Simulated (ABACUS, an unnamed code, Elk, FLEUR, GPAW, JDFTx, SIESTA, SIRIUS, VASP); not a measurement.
## InAs: 10 runs at one level of theory

```
CELL_PARAMETERS angstrom
0.00000 3.01800 3.01800
3.01800 0.00000 3.01800
3.01800 3.01800 0.00000
ATOMIC_POSITIONS crystal
In 0.00000 0.00000 0.00000
As 0.75000 0.75000 0.75000
```

Alike in all runs: task equation of state; functional PBEsol; k mesh 8 × 8 × 8; occupations fermi-dirac, width 0.05 eV; no spin polarisation; no spin-orbit coupling.

```json
{"program and potentials": "SIRIUS, all-electron FP-LAPW, apw+lo standard", "plane-wave cutoff (eV)": "-", "notes": "-", "equilibrium volume (Å³/atom)": "28.19", "bulk modulus (GPa)": "56.6"}
{"program and potentials": "ABACUS, PseudoDojo NC SR 0.4.1 PBEsol standard, plane waves", "plane-wave cutoff (eV)": "1143", "notes": "-", "equilibrium volume (Å³/atom)": "28.25", "bulk modulus (GPa)": "55.7"}
{"program and potentials": "JDFTx, PseudoDojo-SR-PBEsol-0.4.1-standard with smoothed tails", "plane-wave cutoff (eV)": "1143", "notes": "-", "equilibrium volume (Å³/atom)": "28.25", "bulk modulus (GPa)": "55.8"}
{"program and potentials": "SIRIUS, PseudoDojo 0.4.1 PBEsol standard (scalar relativistic)", "plane-wave cutoff (eV)": "1152", "notes": "-", "equilibrium volume (Å³/atom)": "28.25", "bulk modulus (GPa)": "55.7"}
{"program and potentials": "VASP, PBE PAW files As, In_d, 520 eV", "plane-wave cutoff (eV)": "520", "notes": "potentials made for PBE", "equilibrium volume (Å³/atom)": "28.26", "bulk modulus (GPa)": "55.6"}
{"program and potentials": "SIESTA, files PseudoDojo sr-pbesol-0.4.1-standard, DZP (energy shift 0.003 Ry; two zetas on semicore shells)", "plane-wave cutoff (eV)": "-", "notes": "atomic basis", "equilibrium volume (Å³/atom)": "28.28", "bulk modulus (GPa)": "56.1"}
{"program and potentials": "GPAW, PAW data sets generated for this functional", "plane-wave cutoff (eV)": "600", "notes": "-", "equilibrium volume (Å³/atom)": "28.12", "bulk modulus (GPa)": "56.4"}
{"program and potentials": "FLEUR, all-electron, FLAPW", "plane-wave cutoff (eV)": "-", "notes": "-", "equilibrium volume (Å³/atom)": "28.21", "bulk modulus (GPa)": "56.0"}
{"program and potentials": "unnamed code, all-electron LAPW, scalar-relativistic", "plane-wave cutoff (eV)": "-", "notes": "-", "equilibrium volume (Å³/atom)": "28.20", "bulk modulus (GPa)": "55.8"}
{"program and potentials": "Elk, all-electron APW+lo, large basis", "plane-wave cutoff (eV)": "-", "notes": "-", "equilibrium volume (Å³/atom)": "28.21", "bulk modulus (GPa)": "55.8"}
```

The equilibrium volume spans 28.12 (GPAW, PAW data sets generated for this functional) to 28.28 Å³/atom (SIESTA, files PseudoDojo sr-pbesol-0.4.1-standard, DZP (energy shift 0.003 Ry; two zetas on semicore shells)), with all-electron results at 28.19 to 28.21. The bulk modulus spans 55.6 (VASP, PBE PAW files As, In_d, 520 eV) to 56.6 GPa (SIRIUS, all-electron FP-LAPW, apw+lo standard), with all-electron results at 55.8 to 56.6. Rows in atomic bases carry the error of their basis and grid, which can be large.

The functional is the same throughout but for its coding, so the spread measures potentials, basis and numerics; runs on potential files found faulty are left out.

Wall time with 2 atoms in the input: PBEsol equation of state in the unnamed code, 5 min on one thread. The hosts were shared, and the unnamed code was a development build.
